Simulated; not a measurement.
# KNiF3 (Pm-3m): further runs, part 2 of 2

The steps go on from the part before.

## (4) Relaxation of cell and atoms, PBEsol, collinear spin, ferromagnetic start, target pressure 5 GPa, at which the enthalpy is minimised

File input.yaml:

```yaml
crystal:
  lattice:
    - [4.0, 0.0, 0.0]
    - [0.0, 4.0, 0.0]
    - [0.0, 0.0, 4.0]
  atoms:
    - { symbol: Ni, position: [0.5, 0.5, 0.5], spin: 1.0 }
    - { symbol: K, position: [0.0, 0.0, 0.0] }
    - { symbol: F, position: [0.5, 0.0, 0.5] }
    - { symbol: F, position: [0.0, 0.5, 0.5] }
    - { symbol: F, position: [0.5, 0.5, 0.0] }
hamiltonian:
  xc: pbesol
  pseudopotentials: { kind: paw }
magnetization:
  spin_polarized: true
kpoints:
  mp_grid: { grid: [7, 7, 7] }
scf:
  occupations: { method: fermi_dirac, width: 0.05 }
output:
  forces: true
  stress: true
  eigenvalues: true
relax:
  f_tol: 0.01
  max_steps: 40
  cell: { stress_tol: 0.05, p_target: 5.0 }
```

Potentials or basis: built-in PAW.

Run with:

```bash
$ dft run input.yaml --threads 2 --pin off --max-ram 5632MiB --backend cpu --events-out ev --progress --plain --runs-dir out
```

Standard output:

```text
Warning: RAYON_NUM_THREADS=2 ignored (pool sized by the plan → 2); use --threads N
Engine: dft, aarch64-unknown-linux-gnu
Pseudopotentials: kind: paw
Pseudopotential: Ni, paw, valence charge 18, recommended cutoff 420 eV (normal), Ni.paw
Pseudopotential: K, paw, valence charge 9, recommended cutoff 420 eV (normal), K.paw
Pseudopotential: F, paw, valence charge 7, recommended cutoff 420 eV (normal), F.paw
Functional definition: PBEsol
  exchange = pbesol_x
  correlation = pbesol_c
Crystal: 5 atoms, lattice volume = 64.000 Å³
Basis set: ecut = 420 eV, 1237 PW (Γ), exchange–correlation on 54×54×54 points (8 copies of the dense FFT grid, shifted against one another)
Bands: 30, of which v1, the nominal top of the filled ones, is band 24 counted from 1 (23 counted from 0)
Symmetry: 48 space group operations
Space group: Pm-3m (ITA 221), of the structure as read, at distance tolerance 4.0e-5 Å
Magnetic group: BNS 221.92 (UNI 1594), of the structure as read, at distance tolerance 4.0e-5 Å
k-points: 20 of 343
Non-local potential: Ni, projectors of the file, l = 0: 3, l = 1: 2, l = 2: 3, l = 3: 1
Non-local potential: K, projectors of the file, l = 0: 3, l = 1: 2, l = 2: 2
Non-local potential: F, projectors of the file, l = 0: 2, l = 1: 2, l = 2: 1
PAW form: soft (Blöchl's): semilocal exchange-correlation on the pseudo side does not see the compensation charge
PAW frozen core: Ni, regenerated for the run's functional, and the local potential with it (the file was generated under x = pbe(κ = 0.804, μ = 0.2195149727645171), c = pbe(β = 0.06672455060314922))
PAW frozen core: K, regenerated for the run's functional, and the local potential with it (the file was generated under x = pbe(κ = 0.804, μ = 0.2195149727645171), c = pbe(β = 0.06672455060314922))
PAW frozen core: F, regenerated for the run's functional, and the local potential with it (the file was generated under x = pbe(κ = 0.804, μ = 0.2195149727645171), c = pbe(β = 0.06672455060314922))
PAW one-centre angular grid: Ni, 590 points (default); XC on 64 Gauss nodes
PAW one-centre angular grid: K, 110 points (default); XC on 64 Gauss nodes
PAW one-centre angular grid: F, 110 points (default); XC on 64 Gauss nodes
Initial density: superposition of atomic densities (chi_scale 0.1, normalization cell, long waves kept (reshape's long-wave potential 0.00 eV rms))
Starting moments: Σ|m| = 1 μB on 1 of 5 sites
Initial wavefunctions: pseudopotential atomic-orbital guess
Functional: x = pbesol(κ = 0.804, μ = 0.12345679012345678), c = pbesol(β = 0.046)
SCF iter   1: F=—  HF=-9732.326663 eV  |F-HF|=—  |Δ(HF+E_count)|=         —  Δρ=2.30e-1 (↑1.63e-1 ↓2.30e-1)  dr2=7.31e1  dr2_m=1.01e0  M=0.304 μB ∫|m|=0.305 μB  β_m=0.30  ethr=3.10e-3  ⟨swp⟩=6.8  Hψ=5343  notcnv=0
Mixer restart at iter 1: flushing history
preconditioner: auto → Resta (q_TF=auto, 2.601 Å⁻¹)  ε∞=5.5  [insulator: Δε(μ)=0.205 eV  Ē_g=13.551 eV  σ=0.050 eV  W_gap=0.60  n_scr=18 (ndim 8)  ℏωp=28.6 eV  f_vac=0.014  D(μ)=2.38/eV (n_scr^D=18)  ε∞_Penn≈5.5]
spin=Collinear: Resta preconditioning applied to the charge; magnetization (m = ρ↑ − ρ↓) channel mixes plain (no charge-response kernel on spin).
SCF iter   2: F=—  HF=-9725.496992 eV  |F-HF|=—  |Δ(HF+E_count)|=    6.83e0  Δρ=4.14e-2 (↑2.81e-2 ↓4.14e-2)  dr2=2.13e0  dr2_m=6.39e-2  M=0.818 μB ∫|m|=0.822 μB  β_m=0.31  ethr=3.10e-3  ⟨swp⟩=3.8  Hψ=3172  notcnv=0  defer=43
SCF iter   3: F=—  HF=-9724.745700 eV  |F-HF|=—  |Δ(HF+E_count)|=   7.51e-1  Δρ=2.86e-2 (↑2.08e-2 ↓2.86e-2)  dr2=1.21e0  dr2_m=3.62e-2  M=0.846 μB ∫|m|=0.852 μB  β_m=0.52  ethr=3.10e-3  ⟨swp⟩=2.2  Hψ=1892  notcnv=0  defer=42
SCF iter   4: F=—  HF=-9724.368288 eV  |F-HF|=—  |Δ(HF+E_count)|=   3.77e-1  Δρ=1.59e-2 (↑6.53e-3 ↓1.59e-2)  dr2=1.19e-1  dr2_m=3.78e-2  M=0.986 μB ∫|m|=0.996 μB  β_m=0.62  ethr=2.53e-3  ⟨swp⟩=3.5  Hψ=2582  notcnv=0  defer=42
SCF iter   5: F=—  HF=-9724.741515 eV  |F-HF|=—  |Δ(HF+E_count)|=         —  Δρ=6.19e-2 (↑5.09e-2 ↓6.19e-2)  dr2=1.52e-1  dr2_m=1.83e0  M=1.961 μB ∫|m|=1.975 μB  β_m=1.00  ethr=2.47e-4  ⟨swp⟩=3.2  Hψ=2085  notcnv=0  defer=43
Mixer restart at iter 5: flushing history
[... 97 lines left out ...]
SCF 7 converged in 7 iterations: F = -9724.538291 eV  dr2 = 1.72e-12
relax step   7: F+E_penalty+E_count = -9724.53829108 eV  Δ(F+E_penalty+E_count) = +5.959e-4 eV  max|allowed force component| = 1.843e-29 eV/Å  Δτ_max = 0.0000 Å  P = +4.989 GPa  Ω = 60.828 Å³  stress off target by 1.09e-2 GPa  SCF on the basis re-selected at this cell (its energy is not comparable with the rows above)  (7 SCF iters)
basis re-selected at this cell: Δ(F+E_penalty+E_count) = +5.959e-4 eV, ΔP = -0.011 GPa vs the last step (what re-selecting the basis moved, of the pressure what is left beyond the Pulay correction that the steps carried, after the strain that the cell walked since its last selection, with what the two solves' SCF thresholds leave and, on support functions, any second-order correction that the steps lacked; it is no measure of the basis error at this ecutwfc). This SCF's stress stands 1.09e-2 GPa from its target on what of the cell is left free (relax.cell.stress_tol is 5.00e-2 GPa) and its largest allowed force component is 1.84e-29 eV/Å (relax.f_tol is 1.00e-2 eV/Å): within both
SCF converged after 7 iterations
Magnetization: 1.9971 μB (24.9986 up, 23.0014 down)
Absolute magnetization: 2.0330 μB (∫|ρ↑−ρ↓|, with the PAW one-centre terms)
Spin contamination: 0.0017 ħ² per cell (⟨S²⟩ above its minimum at these occupations)
Per-site moments (μB) at R_I (Å): [(1.664048905967423, 0.8111391201512812), (-0.0010551191416657121, 1.1471239446893213), (0.08695860967864565, 0.8111391201512812), (0.08695860967864526, 0.8111391201512812), (0.0869586096786456, 0.8111391201512812)]
Free energy (F): -9724.538291 eV
Harris-Foulkes:  -9724.538291 eV  (|F-HF|=5.46e-12)
Internal energy: -9724.537391 eV  (E = F + TS)
E sigma→0 (E₀):  -9724.537841 eV
Entropy (-TS):   -0.000900 eV (-0.180 meV/atom)
Fermi energy:    7.582195 eV
--- Per-component energies (eV) ---
  E_band       = -597.745533
  E_kinetic    = 1149.878313
  E_local      = -7041.861736  (includes V_loc(G=0)·N_el)
  E_nonlocal   = 881.178870
  E_hartree    = 2871.089639
  E_xc         = -451.718535
  E_vxc        = -574.522889  (∫ρ·V_xc dr)
  E_paw        = -2941.218301  (= ΣΔE_a)
  E_vpaw       = -754.603849  (= ΣTr[D̂ρ^β])
  E_aug_tail   = 0.006459  (compensation charges beyond the density's cutoff)
  E_ewald      = -4192.324601
  E_core_change = 0.432502  (= ΣΔE_core)
  E_smearing   = -0.000900  (= −TS)
  E_closure    = 0.000000  (closes the sum)
  Σ components = -9724.538291   (vs F -9724.538291, Δ=0.00e0)
--- Forces (eV/Å), atoms counted from 1 ---
  atom   1  Ni    -0.00000000     0.00000000    -0.00000000
  atom   2  K     -0.00000000     0.00000000     0.00000000
  atom   3  F     -0.00000000    -0.00000000    -0.00000000
  atom   4  F      0.00000000     0.00000000     0.00000000
  atom   5  F     -0.00000000    -0.00000000     0.00000000
  max |Σ_I F_I| component: 2.36e-29 eV/Å
--- Stress (GPa, compression-positive) ---
        4.989104      -0.000000       0.000000
       -0.000000       4.989104       0.000000
        0.000000       0.000000       4.989104
  P = ⅓ Tr σ = 4.9891 GPa (49.891 kbar)
--- Band table (eV; the first three rows and the last of 40) ---
  k-point 0 ↑: bands = ["-96.7148", "-57.2467", "-57.2467", "-57.2467", "-20.9780", "-16.1513", "-15.4557", "-15.4557", "-4.5520", "-4.5520", "-4.5520", "1.2992", "1.2992", "1.2992", "3.4523", "3.4523", "3.4523", "3.7015", "3.7015", "3.7015", "4.7464", "4.7464", "5.1889", "5.1889", "5.1889", "11.0225", "14.4446", "14.4446", "16.8970", "17.0349"]
  k-point 1 ↑: bands = ["-96.7148", "-57.2468", "-57.2467", "-57.2467", "-20.9704", "-16.1262", "-15.4770", "-15.4539", "-4.5464", "-4.5387", "-4.5387", "1.0692", "1.3157", "1.3157", "3.3144", "3.3144", "3.3402", "3.4019", "3.6282", "3.6282", "4.7467", "5.1761", "5.1916", "5.3716", "5.3716", "11.4162", "14.6327", "14.6723", "17.0208", "17.0689"]
  k-point 2 ↑: bands = ["-96.7148", "-57.2470", "-57.2467", "-57.2467", "-20.9531", "-16.0655", "-15.5289", "-15.4498", "-4.5337", "-4.5082", "-4.5082", "0.6016", "1.3579", "1.3579", "2.8847", "3.0037", "3.0037", "3.2911", "3.5422", "3.5422", "4.7474", "5.1978", "5.6982", "5.6982", "5.7429", "12.4450", "15.0735", "15.0782", "17.1375", "17.1375"]
  k-point 19 ↓: bands = ["-94.5497", "-55.1342", "-55.1342", "-55.1342", "-20.8961", "-15.4591", "-15.4159", "-15.4159", "-4.7635", "-4.7635", "-4.7361", "-0.3193", "1.6241", "1.6241", "2.0338", "2.1036", "2.1036", "4.1422", "4.1422", "4.1796", "7.2002", "7.2064", "7.2064", "9.7684", "9.7684", "14.7502", "14.9129", "14.9129", "18.2241", "18.2241"]
--- Relaxed structure (5 steps of the walk, 5 accepted, 2 SCFs on fresh bases) ---
  F+E_penalty+E_count = -9724.53829108 eV   max|allowed force component| = 1.843e-29 eV/Å   (the final SCF, on the basis selected at the relaxed cell)
  cell:  # Å, volume = 60.8281 Å³
    - [3.9327957340668176, -9.30866139787164e-34, 5.015442563508426e-34]
    - [-1.6049416203226966e-34, 3.9327957340668176, -6.419766481290786e-35]
    - [3.73148926725027e-34, -6.419766481290786e-35, 3.9327957340668176]
  atoms:
    - { symbol: Ni, position: [0.5, 0.5, 0.5] }
    - { symbol: K, position: [3.2286911502980534e-36, -8.087401133644565e-37, 4.263126179047848e-37] }
    - { symbol: F, position: [0.5, -3.3854237303007355e-37, 0.5] }
    - { symbol: F, position: [-1.28520715688873e-36, 0.5, 0.5] }
    - { symbol: F, position: [0.5, 0.5, 5.015442563252625e-38] }
```

Run time: 20 s. Hardware: 2 threads of Arm Neoverse V2, shared host; peak memory 0.38 GiB.

What came out:

```yaml
Free_energy: -9724.5383 eV
Relaxed_volume: 12.17 Å³/atom
Relaxed_cell: a = 3.933 Å, b = 3.933 Å, c = 3.933 Å, α = 90.00°, β = 90.00°, γ = 90.00°
Space_group_after_relaxing_to_0.05_Å: Pm-3m (No. 221)
Energy_change_on_relaxing_the_enthalpy_is_what_falls: +9.6 meV/atom
Ionic_steps: 7
Pressure_after_relaxing: 5.0 GPa
Band_gap_on_the_k_mesh: 0.44 eV, indirect (least direct gap 0.79 eV)
Net_moment: 2.00 μB per cell
Absolute_moment: 2.03 μB per cell
Site_moments: Ni +1.66; K -0.00; F +0.09 μB
```

Step by step:
```
step  energy change (eV)  largest force (eV/Å)  volume (Å³)
   1              0.0000                0.0000        64.00
   2              0.0108                0.0000        62.09
   3              0.0359                0.0000        60.92
   4              0.0339                0.0000        60.99
   5              0.0434                0.0000        60.99
   6              0.0476                0.0000        60.83
   7              0.0482                0.0000        60.83
```

Final structure:
```xyz
5
Lattice="3.9328 0.0000 0.0000 0.0000 3.9328 0.0000 0.0000 0.0000 3.9328" Properties=species:S:1:pos:R:3 pbc="T T T"
Ni    1.9664    1.9664    1.9664
K     0.0000    0.0000    0.0000
F     1.9664    0.0000    1.9664
F     0.0000    1.9664    1.9664
F     1.9664    1.9664    0.0000
```

Caveat: odd divisions of the mesh miss points on the zone boundary, where band edges often lie, so the gap on the mesh can be too wide; the plane-wave basis is chosen anew once the cell has moved, so the energies of steps on either side of that aren't comparable; the pressure holds a Pulay correction of +0.7 GPa for the finite cutoff; a cell with one magnetic atom can't hold antiferromagnetic order, which such compounds often take; the PAW data sets come from PBE, with cores solved anew for the run's functional, which leaves a small shift of forces and pressure.

## (5) Relaxation of cell and atoms, PBEsol, collinear spin, ferromagnetic start, target pressure 10 GPa, at which the enthalpy is minimised

input.yaml: that of step 4 with these lines changed.

```diff
@@ -27,2 +27,2 @@
   max_steps: 40
-  cell: { stress_tol: 0.05, p_target: 5.0 }
+  cell: { stress_tol: 0.05, p_target: 10.0 }
```

Run with:

```bash
$ dft run input.yaml --threads 2 --pin off --max-ram 5632MiB --backend cpu --events-out ev --progress --plain --runs-dir out
```

Run time: 20 s. Hardware: 2 threads of Arm Neoverse V2, shared host; peak memory 0.38 GiB.

It converged, with:

```yaml
Free_energy: -9724.4225 eV
Relaxed_volume: 11.66 Å³/atom
Relaxed_cell: a = 3.878 Å, b = 3.878 Å, c = 3.878 Å, α = 90.00°, β = 90.00°, γ = 90.00°
Space_group_after_relaxing_to_0.05_Å: Pm-3m (No. 221)
Energy_change_on_relaxing_the_enthalpy_is_what_falls: +32.8 meV/atom
Ionic_steps: 7
Pressure_after_relaxing: 10.0 GPa
Band_gap_on_the_k_mesh: 0.33 eV, indirect (least direct gap 0.70 eV)
Net_moment: 1.99 μB per cell
Absolute_moment: 2.02 μB per cell
Site_moments: Ni +1.65; K -0.00; F +0.09 μB
```

Step by step:
| step | energy change (eV) | largest force (eV/Å) | volume (Å³) |
| --- | --- | --- | --- |
| 1 | 0.0000 | 0.0000 | 64.00 |
| 2 | 0.0597 | 0.0000 | 60.18 |
| 3 | 0.1504 | 0.0000 | 58.31 |
| 4 | 0.1373 | 0.0000 | 58.53 |
| 5 | 0.1507 | 0.0000 | 58.53 |
| 6 | 0.1631 | 0.0000 | 58.32 |
| 7 | 0.1640 | 0.0000 | 58.32 |

Final structure:
```yaml
crystal:
  lattice:
    - [3.87788, 0.00000, 0.00000]
    - [0.00000, 3.87788, 0.00000]
    - [0.00000, 0.00000, 3.87788]
  atoms:
    - { symbol: Ni, position: [0.50000, 0.50000, 0.50000] }
    - { symbol: K, position: [0.00000, 0.00000, 0.00000] }
    - { symbol: F, position: [0.50000, 0.00000, 0.50000] }
    - { symbol: F, position: [0.00000, 0.50000, 0.50000] }
    - { symbol: F, position: [0.50000, 0.50000, 0.00000] }
```

Levels at points of the mesh, in eV from the valence-band top:
Spin up:
```
           k point  band 23  band 24  band 25  band 26  band 27  band 28
(0.00, 0.00, 0.00)    -2.32    -2.32    -2.32     3.75     6.84     6.84
```
Spin down:
```tsv
k point	band 21	band 22	band 23	band 24	band 25	band 26
(0.00, 0.00, 0.00)	-1.25	-1.25	-1.25	0.33	0.33	3.91
```

Caveat: odd divisions of the mesh miss points on the zone boundary, where band edges often lie, so the gap on the mesh can be too wide; the plane-wave basis is chosen anew once the cell has moved, so the energies of steps on either side of that aren't comparable; the pressure holds a Pulay correction of +0.7 GPa for the finite cutoff; a cell with one magnetic atom can't hold antiferromagnetic order, which such compounds often take; the PAW data sets come from PBE, with cores solved anew for the run's functional, which leaves a small shift of forces and pressure.

## (6) Summary

| cell | target pressure (GPa) | gap on the mesh (eV) | pressure (GPa) | moment (μB) |
| --- | --- | --- | --- | --- |
| relaxed | 0 | 0.55 | 0.0 | 2.00 |
| relaxed to 2 GPa | 2 | 0.51 | 2.0 | 2.00 |
| relaxed to 5 GPa | 5 | 0.44 | 5.0 | 2.00 |
| relaxed to 10 GPa | 10 | 0.33 | 10.0 | 1.99 |

Alike in all rows: task relaxation of cell and atoms; level PBEsol; potentials or basis built-in PAW; spin collinear, ferromagnetic start; k mesh 7 × 7 × 7; cutoff (eV) 420; smearing fermi-dirac 0.05 eV.

Caveats: odd divisions of the mesh miss points on the zone boundary, where band edges often lie, so the gap on the mesh can be too wide; the plane-wave basis is chosen anew once the cell has moved, so the energies of steps on either side of that aren't comparable; a cell with one magnetic atom can't hold antiferromagnetic order, which such compounds often take; the PAW data sets come from PBE, with cores solved anew for the run's functional, which leaves a small shift of forces and pressure.

Total energies depend on the potentials used, so only differences within one code and one set of settings carry meaning.
